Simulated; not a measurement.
# LuN: the cell at several levels of theory

The task here is to estimate one member of a computed series from the others.

The runs shown are made with an electronic-structure code. PAW datasets, plane waves, zero pressure. Calculated at 0 K for a non-magnetic cell.

**The system as given**

It is cubic, Fm-3m (No. 225); conventional cell a = 4.766 Å, 13.53 Å³ an atom. Lu has 6 N at 2.38 Å; N has 6 Lu at 2.38 Å.

As a file:

Space group Fm-3m (No. 225). a = 4.766 Å, b = 4.766 Å, c = 4.766 Å, α = 90.00°, β = 90.00°, γ = 90.00°
```tsv
atom	site	symmetry	x	y	z
Lu	4a	m-3m	0.0000	0.0000	0.0000
N	4b	m-3m	0.5000	0.0000	0.0000
```

The first run:

Input file input.yaml:

```yaml
crystal:
  lattice:
    - [0.0, 2.383, 2.383]
    - [2.383, 0.0, 2.383]
    - [2.383, 2.383, 0.0]
  atoms:
    - { symbol: Lu, position: [0.0, 0.0, 0.0] }
    - { symbol: "N", position: [0.5, 0.5, 0.5] }
kpoints:
  mp_grid: { grid: [8, 8, 8] }
hamiltonian:
  xc: pbe
scf:
  occupations: { method: fermi_dirac, width: 0.02 }
relax:
  f_tol: 0.005
  cell: {}
output:
  write_density: true
  write_potential: true
  elf: true
  volumetric_format: npy
```

Launch:

```sh
dft run input.yaml --threads 1 --pin off --max-ram 2304MiB --backend cpu --events-out ev --progress --plain --runs-dir out
```

Steps of the session up to this table: PBE: cell and atoms; r2SCAN: cell and atoms; Relaxation with PBEsol; Relaxation with LDA; Relaxation with HSE06.

One table of the session follows, with a row left open; its other results are not shown here.

```
 level  a (Å)  volume (Å³/atom)
   PBE  4.761            13.493
r2SCAN  4.738            13.294
PBEsol  4.702            12.994
   LDA  4.657            12.624
 HSE06      ?                 ?
```

**Question.** Estimate the row for HSE06.

**Answer.** a (Å): 4.758; volume (Å³/atom): 13.467. In the column «a (Å)» it lies between r2SCAN (4.738) and PBE (4.761).

What this shows: From the start to the first minimum the volume moved by -0.3 %. The volume runs from LDA (least) to PBE (most), a spread of 6.9 %, or 2.2 % in length if all axes shared it alike. The meshes differ: PBE 8×8×8, r2SCAN 8×8×8, PBEsol 8×8×8, LDA 8×8×8, HSE06 6×6×6.

Wall times with 2 atoms in the input: PBE relaxation, 5.9 s; PBEsol relaxation, 8.8 s; LDA relaxation, 9.9 s; r2SCAN relaxation, 12 s; HSE06 relaxation, 2.1 min. They ran on one thread (processor not recorded). This isn't a like-for-like benchmark. The program was a development build.
